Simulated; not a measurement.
Li3Sb: the effect of functional

The system is Li3Sb.

```
Sb Li
1.0
     0.00000    3.27246    3.27246
     3.27246    0.00000    3.27246
     3.27246    3.27246    0.00000
Sb Li
1 3
Direct
  0.00000 0.00000 0.00000
  0.25000 0.25000 0.25000
  0.75000 0.75000 0.75000
  0.50000 0.50000 0.50000
```

The cell comes from a database or a generator and needn't be the stable form of this composition.

Alike in all runs:

| Quantity | Value |
| --- | --- |
| Program | unnamed code |
| Task | band structure |
| Potentials or basis | all-electron LAPW, scalar-relativistic |
| Cutoff | 138 eV (chosen from the basis error) |
| Basis error allowed | 0.002 eV/atom |
| k mesh | 7 × 7 × 7 |
| Occupations | fermi-dirac, width 0.05 eV |
| Spin | no spin polarisation |

```csv
functional,gap on the mesh (eV),pressure (GPa)
PBE,?,?
LDA,0.83,-2.4
PBEsol,0.80,-0.8
r2SCAN,1.20,0.0
```

What does the run with functional PBE give?

gap on the mesh 0.81 eV; pressure 0.1 GPa.

Caveats: spin-orbit coupling is left out, which moves the levels of the heavy elements; the mesh misses the band edges, which the band path finds closer together.

Wall time of the runs with 4 atoms in the input: LDA band structure, 3.9 s; PBE band structure, 3.9 s; PBEsol band structure, 4.4 s; r2SCAN band structure, 4.9 s. They ran on 2 threads of Arm Neoverse V1. Each time covers all that its run computed. The hosts were shared with other jobs. The program was a development build.
